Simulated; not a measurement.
Relaxing Ba2Pb

These are results of an electronic-structure code, DFT PBE, scalar-relativistic, plane waves, PAW, not measurements.

The start is a database structure of Ba2Pb, space group Pnma (No. 62).

The final relaxation ran on this input, with the default PAW datasets:

```yaml
crystal:
  lattice:
    - [8.90100294, 0.0, 0.0]
    - [0.0, 5.75521062, 0.0]
    - [0.0, 0.0, 10.74270703]
  atoms:
    - { symbol: Ba, position: [0.01943755, 0.25, 0.32132223] }
    - { symbol: Ba, position: [0.98056245, 0.75, 0.67867777] }
    - { symbol: Ba, position: [0.51943755, 0.25, 0.17867777] }
    - { symbol: Ba, position: [0.48056245, 0.75, 0.82132223] }
    - { symbol: Ba, position: [0.34573511, 0.75, 0.42050024] }
    - { symbol: Ba, position: [0.65426489, 0.25, 0.57949976] }
    - { symbol: Ba, position: [0.84573511, 0.75, 0.07949976] }
    - { symbol: Ba, position: [0.15426489, 0.25, 0.92050024] }
    - { symbol: Pb, position: [0.24868871, 0.25, 0.60132313] }
    - { symbol: Pb, position: [0.75131129, 0.75, 0.39867687] }
    - { symbol: Pb, position: [0.74868871, 0.25, 0.89867687] }
    - { symbol: Pb, position: [0.25131129, 0.75, 0.10132313] }
basis:
  ecutwfc: 420
kpoints:
  mp_grid: { grid: [4, 8, 4] }
hamiltonian:
  xc: pbe
scf:
  occupations: { method: gaussian, width: 0.1 }
output:
  forces: true
  stress: true
  eigenvalues: true
relax:
  adjacent_minimum: "off"
  f_tol: 0.01
  max_steps: 80
  cell: { stress_tol: 0.05 }
```

Launched as:

```bash
dft run input.yaml --threads 1 --pin off --max-ram 2560MiB --backend cpu --events-out ev --progress --plain --runs-dir out
```

Time: 10 min on 1 thread of Arm Neoverse V1 (shared host), peak memory 1.6 GiB.

End of the output:

```
SCF converged after 5 iterations
Free energy (F): -95228.673039 eV
Harris-Foulkes:  -95228.673039 eV  (|F-HF|=1.46e-11)
Internal energy: -95228.670969 eV  (E = F + TS)
E sigma→0 (E₀):  -95228.672004 eV
Entropy (-TS):   -0.002070 eV (-0.173 meV/atom)
Fermi energy:    7.687149 eV
--- Per-component energies (eV) ---
  E_band       = -790.673349
  E_kinetic    = 2507.160467
  E_local      = -8033.202476  (includes V_loc(G=0)·N_el)
  E_nonlocal   = 1852.883978
  E_hartree    = 3070.081041
  E_xc         = -2220.838579
  E_vxc        = -1607.497440  (∫ρ·V_xc dr)
  E_paw        = -83443.248681  (= ΣΔE_a)
  E_vpaw       = -1650.180278  (= ΣTr[D̂ρ^β])
  E_aug_tail   = 0.000183  (compensation charges beyond the density's cutoff)
  E_ewald      = -8961.506902
  E_smearing   = -0.002070  (= −TS)
  E_closure    =  0.000000  (closes the sum)
  Σ components = -95228.673039   (vs F -95228.673039, Δ=0.00e0)
--- Forces (eV/Å), atoms counted from 1 ---
  atom   1  Ba     0.00001774     0.00000000     0.00138674
  atom   2  Ba    -0.00001774     0.00000000    -0.00138674
  atom   3  Ba     0.00001774     0.00000000    -0.00138674
  atom   4  Ba    -0.00001774     0.00000000     0.00138674
  atom   5  Ba    -0.00951676     0.00000000    -0.00041730
  atom   6  Ba     0.00951676     0.00000000     0.00041730
  atom   7  Ba    -0.00951676     0.00000000     0.00041730
  atom   8  Ba     0.00951676     0.00000000    -0.00041730
  atom   9  Pb    -0.00051506     0.00000000     0.00938686
  atom  10  Pb     0.00051506     0.00000000    -0.00938686
  atom  11  Pb    -0.00051506     0.00000000    -0.00938686
  atom  12  Pb     0.00051506     0.00000000     0.00938686
  max |Σ_I F_I| component: 1.73e-18 eV/Å
--- Stress (GPa, compression-positive) ---
       -0.039307       0.000000       0.000000
        0.000000       0.006510       0.000000
        0.000000       0.000000       0.031311
  P = ⅓ Tr σ = -0.0005 GPa (-0.005 kbar)
--- Relaxed structure (2 steps of the walk, 2 accepted, 1 SCFs on fresh bases) ---
  F+E_penalty+E_count = -95228.67303921 eV   max|allowed force component| = 9.517e-3 eV/Å   (the final SCF, on the basis selected at the relaxed cell)
  cell:  # Å, volume = 551.3438 Å³
    - [8.883436, 0.0, 0.0]
    - [0.0, 5.765976, 0.0]
    - [0.0, 0.0, 10.763875]
  atoms:
    - { symbol: Ba, position: [0.019862, 0.25, 0.320271] }
    - { symbol: Ba, position: [0.980138, 0.750000, 0.679729] }
    - { symbol: Ba, position: [0.519862, 0.25, 0.179729] }
    - { symbol: Ba, position: [0.480138, 0.750000, 0.820271] }
    - { symbol: Ba, position: [0.345612, 0.750000, 0.420659] }
    - { symbol: Ba, position: [0.654388, 0.25, 0.579341] }
    - { symbol: Ba, position: [0.845612, 0.750000, 0.079341] }
    - { symbol: Ba, position: [0.154388, 0.25, 0.920659] }
    - { symbol: Pb, position: [0.247829, 0.25, 0.601899] }
    - { symbol: Pb, position: [0.752171, 0.750000, 0.398101] }
    - { symbol: Pb, position: [0.747829, 0.25, 0.898101] }
    - { symbol: Pb, position: [0.252171, 0.750000, 0.101899] }
```

Absolute energies hang on the potentials; compare differences alone.

The result has space group Pnma (No. 62). Ba on Wyckoff site c (4 atoms of the primitive cell) has 3 Pb at 3.65–3.83 Å and 2 Ba at 4.18 Å (next Ba at 4.23 Å); Ba on Wyckoff site c (4 atoms of the primitive cell) is coordinated by 4 Pb at 3.53–3.62 Å and 8 Ba at 4.18–4.46 Å; Pb has 7 Ba at 3.53–3.83 Å and 2 Ba at 4.25 Å.

Against the elements it lies at -0.56 eV/atom. The zero of energy is the elements' standard structures at the same level; no fitted shifts are applied.

The k mesh leaves about 4 meV/atom of noise in metals. Spin–orbit coupling is left out.

A structure relaxed within its symmetry needn't be a true minimum.